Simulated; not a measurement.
# CdPS3: the cell at several levels of theory, part 2 of 2

Plane waves. Earlier steps stand in the parts before.

### Step 3. Relaxing with r2SCAN+rVV10

It starts from the cell of step 2.

The input, input.yaml:

```yaml
crystal:
  lattice:
    - [3.0988456717, -5.3698965725, -0.0078723499]
    - [3.0988456717, 5.3698965725, -0.0078723499]
    - [-2.0165924337, 0.0, 6.5069571723]
  atoms:
    - { symbol: Cd, position: [0.3319087507, 0.6680912493, 0.0] }
    - { symbol: Cd, position: [0.6680912493, 0.3319087507, 0.0] }
    - { symbol: P, position: [0.0559347839, 0.0559347839, 0.1729123472] }
    - { symbol: P, position: [0.9440652161, 0.9440652161, 0.8270876528] }
    - { symbol: S, position: [0.3999746071, 0.0847560014, 0.2634098607] }
    - { symbol: S, position: [0.9152439986, 0.6000253929, 0.7365901393] }
    - { symbol: S, position: [0.2328890637, 0.2328890637, 0.7419226168] }
    - { symbol: S, position: [0.7671109363, 0.7671109363, 0.2580773832] }
    - { symbol: S, position: [0.6000253929, 0.9152439986, 0.7365901393] }
    - { symbol: S, position: [0.0847560014, 0.3999746071, 0.2634098607] }
kpoints:
  mp_grid: { grid: [4, 4, 4] }
hamiltonian:
  xc: r2scan
  dispersion: rvv10
scf:
  occupations: { method: fermi_dirac, width: 0.02 }
relax:
  f_tol: 0.005
  cell: {}
```

On the command line:

```bash
dft run input.yaml --threads 4 --pin off --max-ram 7372MiB --backend cpu --events-out ev --progress --plain --runs-dir out
```

The program printed:

```text
Warning: RAYON_NUM_THREADS=4 ignored (pool sized by the plan → 4); use --threads N
Engine: dft, x86_64-unknown-linux-gnu
Pseudopotentials: kind: paw
Pseudopotential: Cd, paw, valence charge 20, recommended cutoff 500 eV (meta_gga), Cd.paw
Pseudopotential: P, paw, valence charge 5, recommended cutoff 500 eV (meta_gga), P.paw
Pseudopotential: S, paw, valence charge 6, recommended cutoff 500 eV (meta_gga), S.paw
Functional definition: r2SCAN+rVV10
  parameter k0 = 0.174
  parameter k1 = 0.065
  parameter a1 = 4.9479
  exchange = r2scan_x(k0 = k0, k1 = k1, a1 = a1)
  correlation = r2scan_c + rvv10(11.95, 0.0093)
Crystal: 10 atoms, lattice volume = 216.387 Å³
Basis set: ecut = 500 eV, 5489 PW (Γ), exchange–correlation on 216×216×240 points (64 copies of the dense FFT grid, shifted against one another)
Bands: 53, of which v1, the nominal top of the filled ones, is band 43 counted from 1 (42 counted from 0)
Symmetry: 4 space group operations
Space group: C2/m (ITA 12), of the structure as read, at distance tolerance 6.0e-5 Å
k-points: 24 of 64
Non-local potential: Cd, projectors of the file, l = 0: 3, l = 1: 2, l = 2: 2, l = 3: 1
Non-local potential: P, projectors of the file, l = 0: 2, l = 1: 2, l = 2: 2
Non-local potential: S, projectors of the file, l = 0: 2, l = 1: 2, l = 2: 2
PAW form: soft (Blöchl's): semilocal exchange-correlation on the pseudo side does not see the compensation charge
rVV10 density: all electrons in the spheres
PAW frozen core: Cd, regenerated for the run's functional (the file was generated under x = pbe(κ = 0.804, μ = 0.2195149727645171), c = pbe(β = 0.06672455060314922))
PAW frozen core: P, regenerated for the run's functional (the file was generated under x = pbe(κ = 0.804, μ = 0.2195149727645171), c = pbe(β = 0.06672455060314922))
PAW frozen core: S, regenerated for the run's functional (the file was generated under x = pbe(κ = 0.804, μ = 0.2195149727645171), c = pbe(β = 0.06672455060314922))
PAW one-centre angular grid: Cd, 590 points (default); XC on 160 Gauss nodes
PAW one-centre angular grid: P, 302 points (default); XC on 160 Gauss nodes
PAW one-centre angular grid: S, 302 points (default); XC on 160 Gauss nodes
Initial density: superposition of atomic densities (neutral atoms: chi_scale 0, normalization atom), corrected by the library's trained network
Initial wavefunctions: pseudopotential atomic-orbital guess
Functional: x = r2scan, c = r2scan + rvv10(b = 11.95, C = 0.0093); τ floored in thin density (d = 2e-4 eV/Å³)
SCF iter   1: F=—  HF=-23486.839571 eV  |F-HF|=—  |Δ(HF+E_count)|=         —  Δρ=5.99e-3  dr2=1.05e-1  dr2_τ=1.35e-1  ethr=1.77e-3  ⟨swp⟩=8.8  Hψ=5918  notcnv=0
preconditioner: auto → Resta (q_TF=auto, 2.339 Å⁻¹)  ε∞=4.7  [insulator: Δε(μ)=2.327 eV  Ē_g=11.022 eV  σ=0.020 eV  W_gap=1.00  n_scr=42 (ndim 8)  ℏωp=21.1 eV  f_vac=0.035  D(μ)=0.00/eV (n_scr^D=0)  ε∞_Penn≈4.7]
SCF iter   2: F=—  HF=-23486.898912 eV  |F-HF|=—  |Δ(HF+E_count)|=   5.93e-2  Δρ=3.41e-3  dr2=1.92e-2  dr2_τ=1.19e-3  ethr=1.23e-4  ⟨swp⟩=3.0  Hψ=2636  notcnv=0  defer=55
SCF iter   3: F=—  HF=-23486.895109 eV  |F-HF|=—  |Δ(HF+E_count)|=   3.80e-3  Δρ=8.84e-4  dr2=2.03e-3  dr2_τ=1.43e-4  ethr=2.23e-5  ⟨swp⟩=2.2  Hψ=1814  notcnv=0  defer=31
automatic band count: iteration 3 solves 52 bands in place of 53: the levels show a gap, and the empty bands left out lie too high to hold charge; the band table lists the bands solved (type scf.n_extra_bands for more)
SCF iter   4: F=—  HF=-23486.894968 eV  |F-HF|=—  |Δ(HF+E_count)|=   1.41e-4  Δρ=1.54e-4  dr2=7.91e-5  dr2_τ=6.59e-6  ethr=2.36e-6  ⟨swp⟩=2.0  Hψ=1700  notcnv=0  defer=31
SCF iter   5: F=—  HF=-23486.894969 eV  |F-HF|=—  |Δ(HF+E_count)|=   7.72e-7  Δρ=4.62e-5  dr2=1.20e-5  dr2_τ=6.32e-7  ethr=9.20e-8  ⟨swp⟩=2.0  Hψ=2048  notcnv=0  defer=31
SCF iter   6: F=—  HF=-23486.894969 eV  |F-HF|=—  |Δ(HF+E_count)|=   2.17e-7  Δρ=1.71e-5  dr2=8.75e-7  dr2_τ=3.81e-8  ethr=1.40e-8  ⟨swp⟩=2.4  Hψ=2012  notcnv=0  defer=31
SCF iter   7: F=-23486.894969 eV  HF=-23486.894969 eV  |F-HF|=1.73e-8  |Δ(HF+E_count)|=   6.48e-9  Δρ=6.42e-6  dr2=7.88e-8  dr2_τ=3.80e-9  ethr=1.16e-10  ⟨swp⟩=6.0  Hψ=5045  notcnv=0
SCF 1 converged in 7 iterations: F = -23486.894969 eV  dr2 = 7.88e-8
relax step   1: F+E_penalty+E_count = -23486.89496936 eV  Δ(F+E_penalty+E_count) = +0.000e0 eV  max|allowed force component| = 1.710e-1 eV/Å  Δτ_max = 0.0000 Å  P = -0.276 GPa  Ω = 216.387 Å³  (7 SCF iters, dr2 threshold 1.00e-7 eV, accepted)
Crystal: 10 atoms, lattice volume = 226.078 Å³
Basis set: ecut = 500 eV, 5791 PW (Γ), exchange–correlation on 216×216×240 points (64 copies of the dense FFT grid, shifted against one another)
rVV10 density: all electrons in the spheres
Initial density: handed on by an earlier stage of this run
Initial wavefunctions: those handed on with the density
iter 1 solved again at ethr=7.29e-5 eV; its pass at ethr=3.10e-3 eV (dr2=6.27e-2 eV) is discarded
SCF iter   1: F=—  HF=-23486.486418 eV  |F-HF|=—  |Δ(HF+E_count)|=         —  Δρ=5.31e-3  dr2=6.38e-2  dr2_τ=2.57e-1  ethr=7.29e-5  ⟨swp⟩=2.2  Hψ=6636  notcnv=0
automatic band count: iteration 1 solves 50 bands in place of 53: the levels show a gap, and the empty bands left out lie too high to hold charge; the band table lists the bands solved (type scf.n_extra_bands for more)
preconditioner: auto → Resta (q_TF=auto, 2.322 Å⁻¹)  ε∞=4.9  [insulator: Δε(μ)=2.314 eV  Ē_g=10.427 eV  σ=0.020 eV  W_gap=1.00  n_scr=44 (ndim 8)  ℏωp=20.7 eV  f_vac=0.075  D(μ)=0.00/eV (n_scr^D=0)  ε∞_Penn≈4.9]
SCF iter   2: F=—  HF=-23486.870700 eV  |F-HF|=—  |Δ(HF+E_count)|=   3.84e-1  Δρ=3.10e-3  dr2=1.85e-2  dr2_τ=4.29e-4  ethr=7.29e-5  ⟨swp⟩=3.2  Hψ=2382  notcnv=0
SCF iter   3: F=—  HF=-23486.870515 eV  |F-HF|=—  |Δ(HF+E_count)|=   1.85e-4  Δρ=8.97e-4  dr2=1.41e-3  dr2_τ=9.37e-5  ethr=2.15e-5  ⟨swp⟩=2.8  Hψ=1970  notcnv=0
SCF iter   4: F=—  HF=-23486.870624 eV  |F-HF|=—  |Δ(HF+E_count)|=   1.10e-4  Δρ=2.35e-4  dr2=1.90e-4  dr2_τ=1.10e-5  ethr=1.64e-6  ⟨swp⟩=2.0  Hψ=2126  notcnv=0
SCF iter   5: F=—  HF=-23486.870687 eV  |F-HF|=—  |Δ(HF+E_count)|=   6.23e-5  Δρ=1.09e-4  dr2=2.93e-5  dr2_τ=5.92e-7  ethr=2.21e-7  ⟨swp⟩=2.4  Hψ=2084  notcnv=0
SCF iter   6: F=—  HF=-23486.870701 eV  |F-HF|=—  |Δ(HF+E_count)|=   1.41e-5  Δρ=2.46e-5  dr2=1.29e-6  dr2_τ=6.49e-8  ethr=3.40e-8  ⟨swp⟩=2.0  Hψ=1940  notcnv=0
SCF iter   7: F=-23486.870701 eV  HF=-23486.870701 eV  |F-HF|=5.78e-9  |Δ(HF+E_count)|=   3.16e-7  Δρ=5.12e-6  dr2=6.88e-8  dr2_τ=4.88e-9  ethr=1.16e-9  ⟨swp⟩=5.0  Hψ=4494  notcnv=0
SCF 2 converged in 7 iterations: F = -23486.870701 eV  dr2 = 6.88e-8
relax step   2: F+E_penalty+E_count = -23486.87070119 eV  Δ(F+E_penalty+E_count) = +2.427e-2 eV  max|allowed force component| = 2.634e-1 eV/Å  Δτ_max = 0.0862 Å  P = -0.089 GPa  Ω = 226.078 Å³  energy of the carried Pulay correction = -2.040e-3 eV  (7 SCF iters, dr2 threshold 1.00e-6 eV, rejected (line search))
Crystal: 10 atoms, lattice volume = 220.070 Å³
Basis set: ecut = 500 eV, 5587 PW (Γ), exchange–correlation on 216×216×240 points (64 copies of the dense FFT grid, shifted against one another)
rVV10 density: all electrons in the spheres
iter 1 solved again at ethr=3.11e-5 eV; its pass at ethr=3.10e-3 eV (dr2=2.68e-2 eV) is discarded
SCF iter   1: F=—  HF=-23486.912066 eV  |F-HF|=—  |Δ(HF+E_count)|=         —  Δρ=3.20e-3  dr2=2.70e-2  dr2_τ=9.17e-2  ethr=3.11e-5  ⟨swp⟩=2.2  Hψ=6481  notcnv=0
automatic band count: iteration 1 solves 50 bands in place of 53: the levels show a gap, and the empty bands left out lie too high to hold charge; the band table lists the bands solved (type scf.n_extra_bands for more)
preconditioner: auto → Resta (q_TF=auto, 2.333 Å⁻¹)  ε∞=5.0  [insulator: Δε(μ)=2.276 eV  Ē_g=10.473 eV  σ=0.020 eV  W_gap=1.00  n_scr=42 (ndim 8)  ℏωp=20.9 eV  f_vac=0.041  D(μ)=0.00/eV (n_scr^D=0)  ε∞_Penn≈5.0]
SCF iter   2: F=—  HF=-23486.907240 eV  |F-HF|=—  |Δ(HF+E_count)|=   4.83e-3  Δρ=1.94e-3  dr2=6.64e-3  dr2_τ=1.56e-4  ethr=3.11e-5  ⟨swp⟩=3.0  Hψ=2368  notcnv=0
SCF iter   3: F=—  HF=-23486.907375 eV  |F-HF|=—  |Δ(HF+E_count)|=   1.35e-4  Δρ=5.23e-4  dr2=5.78e-4  dr2_τ=3.15e-5  ethr=7.73e-6  ⟨swp⟩=2.0  Hψ=2062  notcnv=0
SCF iter   4: F=—  HF=-23486.907360 eV  |F-HF|=—  |Δ(HF+E_count)|=   1.46e-5  Δρ=1.38e-4  dr2=8.33e-5  dr2_τ=3.30e-6  ethr=6.72e-7  ⟨swp⟩=2.2  Hψ=2032  notcnv=0
SCF iter   5: F=—  HF=-23486.907364 eV  |F-HF|=—  |Δ(HF+E_count)|=   3.62e-6  Δρ=6.98e-5  dr2=1.38e-5  dr2_τ=2.33e-7  ethr=9.69e-8  ⟨swp⟩=2.6  Hψ=1966  notcnv=0
SCF iter   6: F=—  HF=-23486.907365 eV  |F-HF|=—  |Δ(HF+E_count)|=   1.08e-6  Δρ=1.00e-5  dr2=3.19e-7  dr2_τ=1.21e-8  ethr=1.61e-8  ⟨swp⟩=2.9  Hψ=2396  notcnv=0
SCF iter   7: F=—  HF=-23486.907357 eV  |F-HF|=—  |Δ(HF+E_count)|=   8.42e-6  Δρ=2.21e-6  dr2=1.52e-8  dr2_τ=7.60e-10  ethr=3.71e-10  ⟨swp⟩=2.0  Hψ=1858  notcnv=0
SCF iter   8: F=—  HF=-23486.907357 eV  |F-HF|=—  |Δ(HF+E_count)|=   8.33e-9  Δρ=5.09e-7  dr2=7.36e-10  dr2_τ=5.29e-11  ethr=1.77e-11  ⟨swp⟩=2.0  Hψ=2002  notcnv=0
SCF iter   9: F=-23486.907357 eV  HF=-23486.907357 eV  |F-HF|=2.18e-11  |Δ(HF+E_count)|=  4.22e-10  Δρ=1.49e-7  dr2=7.20e-11  dr2_τ=7.22e-12  ethr=1.00e-12  ⟨swp⟩=6.0  Hψ=5230  notcnv=0
SCF 3 converged in 9 iterations: F = -23486.907357 eV  dr2 = 7.20e-11
relax step   3: F+E_penalty+E_count = -23486.90735651 eV  Δ(F+E_penalty+E_count) = -1.239e-2 eV  max|allowed force component| = 4.538e-2 eV/Å  Δτ_max = 0.0341 Å  P = -0.124 GPa  Ω = 220.070 Å³  energy of the carried Pulay correction = -7.857e-4 eV  (9 SCF iters, accepted)
[... 10 lines left out ...]
relax step   4: F+E_penalty+E_count = -23486.90779984 eV  Δ(F+E_penalty+E_count) = -4.433e-4 eV  max|allowed force component| = 2.628e-2 eV/Å  Δτ_max = 0.0015 Å  P = -0.043 GPa  Ω = 220.093 Å³  energy of the carried Pulay correction = -7.907e-4 eV  (4 SCF iters, dr2 threshold 1.29e-7 eV, accepted)
[... 12 lines left out ...]
relax step   5: F+E_penalty+E_count = -23486.90792657 eV  Δ(F+E_penalty+E_count) = -1.267e-4 eV  max|allowed force component| = 1.489e-2 eV/Å  Δτ_max = 0.0019 Å  P = +0.003 GPa  Ω = 220.078 Å³  energy of the carried Pulay correction = -7.874e-4 eV  (5 SCF iters, dr2 threshold 4.32e-8 eV, accepted)
[... 12 lines left out ...]
relax step   6: F+E_penalty+E_count = -23486.90794822 eV  Δ(F+E_penalty+E_count) = -2.165e-5 eV  max|allowed force component| = 5.733e-3 eV/Å  Δτ_max = 0.0009 Å  P = +0.008 GPa  Ω = 220.077 Å³  energy of the carried Pulay correction = -7.873e-4 eV  (5 SCF iters, dr2 threshold 1.39e-8 eV, accepted)
[... 12 lines left out ...]
relax step   7: F+E_penalty+E_count = -23486.90794462 eV  Δ(F+E_penalty+E_count) = +3.606e-6 eV  max|allowed force component| = 3.653e-3 eV/Å  Δτ_max = 0.0018 Å  P = -0.011 GPa  Ω = 220.136 Å³  energy of the carried Pulay correction = -7.997e-4 eV  (6 SCF iters, dr2 threshold 2.05e-9 eV, accepted)
rVV10 density: all electrons in the spheres
Initial wavefunctions: pseudopotential atomic-orbital guess (no wavefunctions were taken with the density)
iter 1 solved again at ethr=1.66e-6 eV; its pass at ethr=3.10e-3 eV (dr2=1.43e-3 eV) is discarded
SCF iter   1: F=—  HF=-23486.908960 eV  |F-HF|=—  |Δ(HF+E_count)|=         —  Δρ=2.59e-5  dr2=1.94e-7  dr2_τ=1.91e-6  ethr=1.66e-6  ⟨swp⟩=3.8  Hψ=9413  notcnv=0
eigensolver tolerance schedule: the retry pair's looser diagonalisation over-reported the residual by 7357.44 of it (diagonalisation noise at an unbounded share of the residual, at the tolerance the schedule requests for it); recorded, not acted on — ethr = c·dr2/N_el stays at c = 1.0e-1
preconditioner: auto → Resta (q_TF=auto, 2.333 Å⁻¹)  ε∞=4.6  [insulator: Δε(μ)=2.346 eV  Ē_g=11.035 eV  σ=0.020 eV  W_gap=1.00  n_scr=42 (ndim 8)  ℏωp=20.9 eV  f_vac=0.046  D(μ)=0.00/eV (n_scr^D=0)  ε∞_Penn≈4.6]
SCF iter   2: F=—  HF=-23486.908807 eV  |F-HF|=—  |Δ(HF+E_count)|=   1.53e-4  Δρ=1.31e-5  dr2=5.21e-8  dr2_τ=7.02e-8  ethr=2.26e-10  ⟨swp⟩=4.5  Hψ=3687  notcnv=0
SCF iter   3: F=—  HF=-23486.908807 eV  |F-HF|=—  |Δ(HF+E_count)|=   1.63e-7  Δρ=2.67e-6  dr2=3.70e-9  dr2_τ=3.85e-9  ethr=6.06e-11  ⟨swp⟩=2.0  Hψ=2160  notcnv=0
SCF iter   4: F=—  HF=-23486.908807 eV  |F-HF|=—  |Δ(HF+E_count)|=   7.18e-9  Δρ=4.71e-7  dr2=2.23e-10  dr2_τ=7.94e-11  ethr=4.30e-12  ⟨swp⟩=3.0  Hψ=2955  notcnv=0
SCF iter   5: F=-23486.908807 eV  HF=-23486.908807 eV  |F-HF|=3.64e-12  |Δ(HF+E_count)|=  1.13e-10  Δρ=1.63e-7  dr2=4.03e-11  dr2_τ=5.63e-12  ethr=1.00e-12  ⟨swp⟩=5.0  Hψ=4635  notcnv=0
SCF 8 converged in 5 iterations: F = -23486.908807 eV  dr2 = 4.03e-11
relax step   8: F+E_penalty+E_count = -23486.90880702 eV  Δ(F+E_penalty+E_count) = -8.624e-4 eV  max|allowed force component| = 3.674e-3 eV/Å  Δτ_max = 0.0000 Å  P = -0.008 GPa  Ω = 220.136 Å³  stress off target by 1.08e-2 GPa  SCF on the basis re-selected at this cell (its energy is not comparable with the rows above)  (5 SCF iters)
basis re-selected at this cell: Δ(F+E_penalty+E_count) = -8.624e-4 eV, ΔP = +0.002 GPa vs the last step (what re-selecting the basis moved, of the pressure what is left beyond the Pulay correction that the steps carried, after the strain that the cell walked since its last selection, with what the two solves' SCF thresholds leave and, on support functions, any second-order correction that the steps lacked; it is no measure of the basis error at this ecutwfc). This SCF's stress stands 1.08e-2 GPa from its target on what of the cell is left free (relax.cell.stress_tol is 5.00e-2 GPa) and its largest allowed force component is 3.67e-3 eV/Å (relax.f_tol is 5.00e-3 eV/Å): within both
SCF converged after 5 iterations
Free energy (F): -23486.908807 eV
Harris-Foulkes:  -23486.908807 eV  (|F-HF|=3.64e-12)
Internal energy: -23486.908807 eV  (E = F + TS)
E sigma→0 (E₀):  -23486.908807 eV
Fermi energy:    6.962449 eV
--- Per-component energies (eV) ---
  E_band       = -1146.061410
  E_kinetic    = 1795.528062
  E_local      = -10604.463770  (includes V_loc(G=0)·N_el)
  E_nonlocal   = 305.815365
  E_hartree    = 4824.918393
  E_xc         = -996.446402
  E_vxc        = -1188.926406  (∫ρ·V_xc dr)
  E_paw        = -13022.262831  (= ΣΔE_a)
  E_vpaw       = -1171.500600  (= ΣTr[D̂ρ^β])
  E_aug_tail   = 0.000017  (compensation charges beyond the density's cutoff)
  E_vtau       = 67.649057  (kinetic-family band-sum trace: ∫τ·v_τ [+ j·A + Jᵃ·Aᵃ] dr)
  E_ewald      = -5788.027814
  E_core_change = -1.969826  (= ΣΔE_core)
  E_smearing   = -0.000000  (= −TS)
  E_closure    = 0.000000  (closes the sum)
  Σ components = -23486.908807   (vs F -23486.908807, Δ=0.00e0)
--- Forces (eV/Å), atoms counted from 1 ---
  atom   1  Cd     0.00000000    -0.00025649     0.00000000
  atom   2  Cd    -0.00000000     0.00025649    -0.00000000
  atom   3  P     -0.00032139    -0.00000000     0.00367352
  atom   4  P      0.00032139     0.00000000    -0.00367352
  atom   5  S      0.00130958    -0.00119704    -0.00206050
  atom   6  S     -0.00130958    -0.00119704     0.00206050
  atom   7  S      0.00114163     0.00000000     0.00252134
  atom   8  S     -0.00114163    -0.00000000    -0.00252134
  atom   9  S     -0.00130958     0.00119704     0.00206050
  atom  10  S      0.00130958     0.00119704    -0.00206050
  max |Σ_I F_I| component: 4.34e-19 eV/Å
--- Stress (GPa, compression-positive) ---
       -0.010264      -0.000000      -0.001369
       -0.000000      -0.010803      -0.000000
       -0.001368      -0.000000      -0.004274
  P = ⅓ Tr σ = -0.0084 GPa (-0.084 kbar)
--- Relaxed structure (7 steps of the walk, 6 accepted, 1 SCFs on fresh bases) ---
  F+E_penalty+E_count = -23486.90880702 eV   max|allowed force component| = 3.674e-3 eV/Å   (the final SCF, on the basis selected at the relaxed cell)
  cell:  # Å, volume = 220.1358 Å³
    - [3.10669122954301, -5.3809944237661576, -0.007255046549159457]
    - [3.10669122954301, 5.3809944237661576, -0.007255046549159457]
    - [-2.0201936655912327, -1.0970758019445626e-32, 6.588872263396039]
  atoms:
    - { symbol: Cd, position: [0.33227471749635945, 0.6677252825036404, 0.0] }
    - { symbol: Cd, position: [0.6677252825036404, 0.33227471749635945, 0.0] }
    - { symbol: P, position: [0.05527991204785192, 0.05527991204785192, 0.17012195300503208] }
    - { symbol: P, position: [0.9447200879521481, 0.9447200879521481, 0.8298780469949679] }
    - { symbol: S, position: [0.39691819915723026, 0.08331512565080107, 0.2578705871957928] }
    - { symbol: S, position: [0.9166848743491991, 0.6030818008427699, 0.7421294128042073] }
    - { symbol: S, position: [0.2319095937267892, 0.2319095937267892, 0.7459919649409824] }
    - { symbol: S, position: [0.7680904062732106, 0.7680904062732106, 0.25400803505901787] }
    - { symbol: S, position: [0.6030818008427699, 0.9166848743491991, 0.7421294128042073] }
    - { symbol: S, position: [0.08331512565080107, 0.39691819915723026, 0.2578705871957928] }
```

Run time: 2.3 min. Hardware: 4 threads of Intel Xeon Platinum 8259CL at 2.50GHz (Skylake/Cascade Lake), shared host; peak memory 1.6 GiB.

Ionic steps:

| step | energy change (meV/atom) | largest force (eV/Å) | pressure (GPa) | volume (Å³/atom) |
| --- | --- | --- | --- | --- |
| 1 | 0.0 | 0.1710 | -0.28 | 21.639 |
| 2* | 2.4 | 0.2634 | -0.09 | 22.608 |
| 3 | -1.2 | 0.0454 | -0.12 | 22.007 |
| 4 | -1.3 | 0.0263 | -0.04 | 22.009 |
| 5 | -1.3 | 0.0149 | 0.00 | 22.008 |
| 6 | -1.3 | 0.0057 | 0.01 | 22.008 |
| 7 | -1.3 | 0.0037 | -0.01 | 22.014 |
| 8 | -1.4 | 0.0037 | -0.01 | 22.014 |

A star marks a trial step that the optimiser took back.

Step 8 solves the same cell on a plane-wave basis chosen anew, so the energy can jump there without a move.

The table lists every geometry solved, with passes on a fresh basis, whose energies don't compare exactly with the rows above.

```
                        before    after   change
                a (Å)    6.198    6.213  +0.25 %
                b (Å)   10.740   10.762  +0.21 %
                c (Å)    6.812    6.892  +1.16 %
                β (°)  107.364  107.180  -0.17 %
     volume (Å³/atom)   21.639   22.014  +1.73 %
shortest distance (Å)    2.038    2.030  -0.40 %
          space group     C2/m     C2/m     same
```

### Step 4. PBE-D4: cell and atoms

input.yaml: that of step 3 with these lines changed.

```diff
@@ -19,4 +19,4 @@
 hamiltonian:
-  xc: r2scan
-  dispersion: rvv10
+  xc: pbe
+  dispersion: d4
 scf:
```

On the command line:

```bash
dft run input.yaml --threads 4 --pin off --max-ram 7372MiB --backend cpu --events-out ev --progress --plain --runs-dir out
```

The program printed, shortened:

```text
Warning: RAYON_NUM_THREADS=4 ignored (pool sized by the plan → 4); use --threads N
[...]
Pseudopotentials: kind: paw
Pseudopotential: Cd, paw, valence charge 20, recommended cutoff 420 eV (normal), Cd.paw
Pseudopotential: P, paw, valence charge 5, recommended cutoff 420 eV (normal), P.paw
Pseudopotential: S, paw, valence charge 6, recommended cutoff 420 eV (normal), S.paw
Functional definition: PBE
[...]
Crystal: 10 atoms, lattice volume = 216.387 Å³
Basis set: ecut = 420 eV, 4267 PW (Γ), exchange–correlation on 90×90×96 points (8 copies of the dense FFT grid, shifted against one another)
Bands: 53, of which v1, the nominal top of the filled ones, is band 43 counted from 1 (42 counted from 0)
Symmetry: 4 space group operations
Space group: C2/m (ITA 12), of the structure as read, at distance tolerance 6.0e-5 Å
k-points: 24 of 64
[...]
    - [3.0996577884502945, 5.37078466231824, -0.0078053652016486005]
    - [-2.016970814748316, -1.0937306559443767e-33, 6.510678736648323]
  atoms:
    - { symbol: Cd, position: [0.33190280951272855, 0.6680971904872715, -2.168404344971009e-19] }
    - { symbol: Cd, position: [0.6680971904872715, 0.33190280951272855, -2.168404344971009e-19] }
    - { symbol: P, position: [0.055889534538352124, 0.055889534538352124, 0.17279656479616817] }
    - { symbol: P, position: [0.944110465461648, 0.944110465461648, 0.8272034352038318] }
    - { symbol: S, position: [0.3998722359015528, 0.08465373195416025, 0.2631076229984126] }
    - { symbol: S, position: [0.91534626804584, 0.6001277640984473, 0.7368923770015875] }
    - { symbol: S, position: [0.23297909946790463, 0.23297909946790463, 0.7422193589183537] }
    - { symbol: S, position: [0.7670209005320952, 0.7670209005320952, 0.25778064108164633] }
    - { symbol: S, position: [0.6001277640984473, 0.91534626804584, 0.7368923770015875] }
    - { symbol: S, position: [0.08465373195416025, 0.3998722359015528, 0.2631076229984126] }
```

Run time: 22 s. Hardware: 4 threads of Intel Xeon Platinum 8259CL at 2.50GHz (Skylake/Cascade Lake), shared host; peak memory 0.8 GiB.

The steps:

| step | energy change (meV/atom) | largest force (eV/Å) | pressure (GPa) | volume (Å³/atom) |
| --- | --- | --- | --- | --- |
| 1 | 0.0 | 0.0066 | 0.01 | 21.639 |
| 2* | 0.0 | 0.0174 | 0.00 | 21.694 |
| 3 | 0.0 | 0.0018 | 0.00 | 21.661 |
| 4 | 0.0 | 0.0018 | 0.00 | 21.661 |

A star marks a trial step that the optimiser took back.

The table lists every geometry solved, with passes on a fresh basis, whose energies don't compare exactly with the rows above.

|  | before | after | change |
| --- | --- | --- | --- |
| a (Å) | 6.198 | 6.199 | +0.03 % |
| b (Å) | 10.740 | 10.742 | +0.02 % |
| c (Å) | 6.812 | 6.816 | +0.05 % |
| β (°) | 107.364 | 107.357 | -0.01 % |
| volume (Å³/atom) | 21.639 | 21.661 | +0.10 % |
| shortest distance (Å) | 2.038 | 2.039 | +0.01 % |
| space group | C2/m | C2/m | same |

### Step 5. The cells side by side

What follows sums up all 2 parts.

```
       level  a (Å)   b (Å)  c (Å)    β (°)  volume (Å³/atom)  space group  SCF geometries
  PBE-D3(BJ)  6.198  10.740  6.812  107.364            21.639         C2/m               9
r2SCAN+rVV10  6.213  10.762  6.892  107.180            22.014         C2/m               8
      PBE-D4  6.199  10.742  6.816  107.357            21.661         C2/m               4
```

**Reading.** The first relaxation changed the volume by -5.9 % from the start. The volume runs from PBE-D3(BJ) (least) to r2SCAN+rVV10 (most), a spread of 1.7 %, or 0.6 % in length if all axes shared it alike.
